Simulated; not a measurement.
Crystal: CrN.

```xyz
2
Lattice="0.0000 2.1999 2.1999 2.1999 0.0000 2.1999 2.1999 2.1999 0.0000" Properties=species:S:1:pos:R:3 pbc="T T T"
Cr    3.2998    3.2998    3.2998
N     0.0000    0.0000    0.0000
```

The cell comes from a database or a generator and needn't be the stable form of this composition.

Base run:

| Quantity | Value |
| --- | --- |
| Program | unnamed code |
| Functional | LDA |
| Potentials or basis | built-in PAW |
| Cutoff | 420 eV |
| Density cutoff | 1680 eV |
| k mesh | 10 × 10 × 10 |
| Occupations | fermi-dirac, width 0.05 eV |
| Spin | collinear spin, ferromagnetic start |
| Starting moments | [3.0, 0.0] μB |

Its results: band gap on the k mesh none (metal or under the smearing width); pressure -18.0 GPa; net moment 1.67 μB per cell; site moments Cr +1.41; N -0.08 μB.

The run is repeated on the same cell with these changes: functional from LDA to r2SCAN; cutoff from 420 eV to 500 eV; density cutoff from 1680 eV to 2000 eV. What comes out?

Band gap on the k mesh none (metal or under the smearing width); pressure -1.3 GPa; net moment 2.14 μB per cell; site moments Cr +1.82; N -0.11 μB.

Caveats: a cell with one magnetic atom can't hold antiferromagnetic order, which such compounds often take; the PAW data sets come from PBE, with cores solved anew for the run's functional, which leaves a small shift of forces and pressure; the magnetic or orbital state may not be the lowest (some runs).

Not every run made on this cell is shown here.

Wall time of the runs with 2 atoms in the input: LDA band structure, 7.2 s; r2SCAN band structure, 11 s. They ran on 2 threads of Arm Neoverse V1. Launch command: `dft run input.yaml --threads 2 --pin off --max-ram 5632MiB --backend cpu --events-out ev --progress --plain --runs-dir out`. The times give a sense of scale, and aren't a controlled comparison. The hosts were shared with other jobs. The program was a development build.
